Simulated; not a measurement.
## ScCuO₂, settings compared

The command:

```bash
dft run input.yaml --threads 1 --pin off --max-ram 2560MiB --backend cpu --events-out ev --progress --plain --runs-dir out
```

Input:

```yaml
crystal:
  lattice:
    - [3.21308487, 0.0, 0.0]
    - [-1.60654243, 2.78261394, 0.0]
    - [0.0, 0.0, 11.38339799]
  atoms:
    - { symbol: Cu, position: [0.3333, 0.6667, 0.25] }
    - { symbol: Cu, position: [0.6666, 0.3333, 0.75] }
    - { symbol: Sc, position: [0.0, 0.0, 0.0] }
    - { symbol: Sc, position: [0.0, 0.0, 0.5] }
    - { symbol: O, position: [0.3333, 0.6667, 0.08955] }
    - { symbol: O, position: [0.6666, 0.3333, 0.58955] }
    - { symbol: O, position: [0.3333, 0.6667, 0.41045] }
    - { symbol: O, position: [0.6667, 0.3334, 0.91045] }
  symmetry: { tolerance: 0.0003 }
kpoints:
  mp_grid: { grid: [6, 6, 2], shift: [0, 0, 0] }
magnetization:
  spin_polarized: false
scf:
  occupations: { method: gaussian, width: 0.2192 }
hamiltonian:
  pseudopotentials: { kind: paw }
  xc: r2scan
basis:
  ecutwfc: 500
output:
  forces: true
  stress: true
  eigenvalues: true
```

Origin of the cell: a database entry, scaled a little.

Output of this run (shortened):

```
Warning: the atoms were moved onto the symmetric positions of the space group found under crystal.symmetry.tolerance 3.0e-4 (fractional; no operation is sought that the atoms, as they stand i […]
Pseudopotentials: kind: paw
Pseudopotential: Cu, paw, valence charge 19, recommended cutoff 500 eV (meta_gga), Cu.paw
Pseudopotential: Sc, paw, valence charge 11, recommended cutoff 500 eV (meta_gga), Sc.paw
Pseudopotential: O, paw, valence charge 6, recommended cutoff 500 eV (meta_gga), O.paw
Functional definition: r2SCAN
  exchange = r2scan_x(k0 = k0, k1 = k1, a1 = a1)
  correlation = r2scan_c
Crystal: 8 atoms, lattice volume = 101.776 Å³
Basis set: ecut = 500 eV, 2555 PW (Γ), exchange–correlation on 96×96×360 points (64 copies of the dense FFT grid, shifted against one another)
Bands: 51, of which v1, the nominal top of the filled ones, is band 42 counted from 1 (41 counted from 0)
[… 12 lines left out …]
Initial density: superposition of atomic densities (neutral atoms: chi_scale 0, normalization atom), corrected by the library's trained network
Functional: x = r2scan, c = r2scan; τ floored in thin density (d = 2e-4 eV/Å³)
SCF iter   1: F=—  HF=-19828.297527 eV  Δρ=2.65e-2  dr2=5.43e-1  dr2_τ=3.06e-1
SCF iter   2: F=—  HF=-19828.419598 eV  Δρ=1.81e-2  dr2=1.74e-1  dr2_τ=6.12e-3  defer=18
SCF iter   3: F=—  HF=-19828.367656 eV  Δρ=6.81e-3  dr2=3.40e-2  dr2_τ=1.27e-3  defer=4
SCF iter   4: F=—  HF=-19828.362300 eV  Δρ=2.03e-3  dr2=2.63e-3  dr2_τ=2.22e-4  defer=4
SCF iter   5: F=—  HF=-19828.362275 eV  Δρ=6.82e-4  dr2=2.27e-4  dr2_τ=2.35e-5  defer=2
SCF iter   6: F=—  HF=-19828.362378 eV  Δρ=1.75e-4  dr2=1.90e-5  dr2_τ=9.58e-7  defer=2
SCF iter   7: F=—  HF=-19828.362383 eV  Δρ=4.03e-5  dr2=9.92e-7  dr2_τ=4.18e-8  defer=2
SCF iter   8: F=-19828.362383 eV  HF=-19828.362383 eV  Δρ=8.12e-6  dr2=8.17e-8  dr2_τ=3.12e-9
SCF 1 converged in 8 iterations: F = -19828.362383 eV  dr2 = 8.17e-8
SCF converged after 8 iterations
Free energy (F): -19828.362383 eV
Harris-Foulkes:  -19828.362383 eV  (|F-HF|=1.34e-8)
Internal energy: -19828.362383 eV  (E = F + TS)
E sigma→0 (E₀):  -19828.362383 eV
Fermi energy:    10.681291 eV
--- Per-component energies (eV) ---
  E_band       = -1346.975779
  E_kinetic    = 1832.557935
  E_local      = -13212.652106  (includes V_loc(G=0)·N_el)
  E_nonlocal   = 1146.103497
  E_hartree    = 5582.328452
  E_xc         = -663.707848
  E_vxc        = -957.680931  (∫ρ·V_xc dr)
  E_paw        = -5930.113943  (= ΣΔE_a)
  E_vpaw       = -1383.408966  (= ΣTr[D̂ρ^β])
  E_aug_tail   = 0.004241  (compensation charges beyond the density's cutoff)
  E_vtau       = 63.462715  (kinetic-family band-sum trace: ∫τ·v_τ [+ j·A + Jᵃ·Aᵃ] dr)
  E_ewald      = -8581.675647
  E_core_change = -1.206963  (= ΣΔE_core)
  E_smearing   = -0.000000  (= −TS)
  Σ components = -19828.362383   (vs F -19828.362383, Δ=0.00e0)
--- Forces (eV/Å), atoms counted from 1 ---
  atom   1  Cu     0.000000    -0.000000     0.000000
  atom   2  Cu    -0.000000     0.000000     0.000000
  atom   3  Sc     0.000000     0.000000     0.000000
  atom   4  Sc     0.000000     0.000000     0.000000
  atom   5  O      0.000000    -0.000000     0.050138
  atom   6  O      0.000000     0.000000     0.050138
  atom   7  O     -0.000000    -0.000000    -0.050138
  atom   8  O     -0.000000     0.000000    -0.050138
  max |Σ_I F_I| component: 1.39e-17 eV/Å
--- Stress (GPa, compression-positive) ---
        0.084071       0.000000       0.000000
        0.000000       0.084071       0.000000
        0.000000       0.000000      -1.047431
  P = ⅓ Tr σ = -0.2931 GPa (-2.931 kbar)
```

The same input was run again with these changes:

1. `hamiltonian.dispersion` default → d3bjatm
2. `scf.mixing.preconditioner` default → kerker_dos; `basis.ecutwfc` 500 → "500 eV"
3. `kpoints.mp_grid.grid` [6, 6, 2] → [5, 5, 2]; `magnetization` { spin_polarized: false } → { spin_polarized: true } (starts: flip); `scf.initial_density.chi_scale` default → 0.0; typed moments: none
4. `magnetization` { spin_polarized: false } → { spin_polarized: true, spin_orbit: true }; `hamiltonian.pseudopotentials` { kind: paw } → { kind: nc }; `scf.max_iter` default → 75; typed moments: none

| run | end | SCF iterations | P (GPa) | max force component (eV/Å) | gap on mesh (eV) | moment (μB) | ΔE(σ→0) (meV/atom) |
| --- | --- | --- | --- | --- | --- | --- | --- |
| base | converged | 8 | -0.29 | 0.050 | 2.58 | – | 0 |
| 1 | converged | 8 | -1.42 | 0.051 | 2.58 | – | – |
| 2 | converged | 8 | -0.29 | 0.050 | 2.58 | – | 0.00 |
| 3 | converged | 15 | -0.31 | 0.050 | 2.68 | 0.00 | -0.04 |
| 4 | input refused | 0 | – | – | – | – | – |

Energies are compared only where functional, datasets, charge and starting cell are the same.

Caveats of the base run: wide smearing.

Run 3: spin is on but no moment was typed.

Time of the base run: 6.6 s on 1 thread of AMD EPYC 9R14 (Zen 4), with other jobs on the host, peak memory 0.69 GiB, from the program's own first density.
